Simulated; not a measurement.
# How the vibrations of TaAl3 change with volume

These are results of DFT PBEsol, scalar-relativistic, plane waves, PAW, not measurements. Plane waves to 420 eV; Γ-centred k mesh 16×16×16; Fermi-Dirac smearing of 0.15 eV. No spin polarisation. Phonons by linear response, acoustic sum rule imposed.

Equilibrium structure at this level:
```cif
data_structure
_symmetry_space_group_name_H-M 'P 1'
_symmetry_Int_Tables_number 1
_cell_length_a 5.0421
_cell_length_b 5.0421
_cell_length_c 5.0421
_cell_angle_alpha 135.357
_cell_angle_beta 135.357
_cell_angle_gamma 64.976
_cell_volume 62.39
loop_
_atom_site_label
_atom_site_type_symbol
_atom_site_fract_x
_atom_site_fract_y
_atom_site_fract_z
_atom_site_occupancy
Ta1 Ta 0.50000 0.50000 0.00000 1
Al1 Al 0.00000 0.00000 0.00000 1
Al2 Al 0.75000 0.25000 0.50000 1
Al3 Al 0.25000 0.75000 0.50000 1
```

In a metal, frequencies depend on the k mesh and the smearing, soft modes most. Spin–orbit coupling is left out, which can shift energies with elements as heavy as these.

Cells at 0.98 and 1.02 times the equilibrium volume were relaxed in shape and atoms as far as symmetry leaves them free; γ = −d ln ν / d ln V, modes matched by rank.

(1) Give the optical frequencies at Γ (cm⁻¹) at the three volumes and the mode Grüneisen parameters.

(2) What pressures hold the two strained cells, and what bulk modulus follows?

Answers

(1)
```tsv
0.98 V	V	1.02 V	γ	degeneracy
168	164	159	1.48	1
215	207	200	1.78	2
296	286	277	1.66	1
326	313	301	1.94	1
345	334	324	1.62	2
371	359	348	1.58	2
```

(2) 2.90 GPa at 0.98 V and -2.62 GPa at 1.02 V, so B = −dP/d ln V ≈ 138 GPa.

Wall times, where recorded: PBEsol fixed-volume relaxation (2 runs, 4 atoms), 77 to 78 s each; PBEsol cell relaxation (4 atoms), 80 s; PBEsol phonon run (3 runs), 7 to 7.4 min each. They ran on one thread of Arm Neoverse V1. Launch command: `dft run input.yaml --threads 1 --pin off --max-ram 3072MiB --backend cpu --events-out ev --progress --plain --runs-dir out`. Each time covers all that its run computed. The hosts were shared, and the program was a development build.
